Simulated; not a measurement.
**Sb: the effect of functional**

Crystal: Sb.

```xyz
2
Lattice="3.3545 0.0000 0.0000 -1.6773 2.9051 0.0000 0.0000 0.0000 5.4702" Properties=species:S:1:pos:R:3 pbc="T T T"
Sb    1.6773    0.9684    4.1026
Sb    0.0000    1.9367    1.3675
```

This isn't the form of Sb at room conditions, which is rhombohedral.

Alike in all runs:

| Quantity | Value |
| --- | --- |
| Program | unnamed code |
| Task | band structure |
| Potentials or basis | all-electron LAPW, scalar-relativistic |
| Basis error allowed | 0.001 eV/atom |
| k mesh | 9 × 9 × 5 |
| Occupations | fermi-dirac, width 0.05 eV |
| Spin | no spin polarisation |

Question: One run gave: pressure 0.7 GPa. Which functional did it use?
A. PBEsol
B. LDA
C. r2SCAN

Answer: C.

```csv
functional,cutoff,pressure (GPa)
PBEsol,156 eV (chosen from the basis error),-1.6
LDA,157 eV (chosen from the basis error),-2.7
r2SCAN,156 eV (chosen from the basis error),0.7
```

Time and hardware: 3 timed runs behind this (inputs of 2 atoms) needed 3.7 to 7.2 s of wall time each, on one thread of AMD EPYC 9R45 (Zen 5) or Intel Xeon Platinum 8488C (Sapphire Rapids). The hosts were shared with other jobs. The program was a development build.
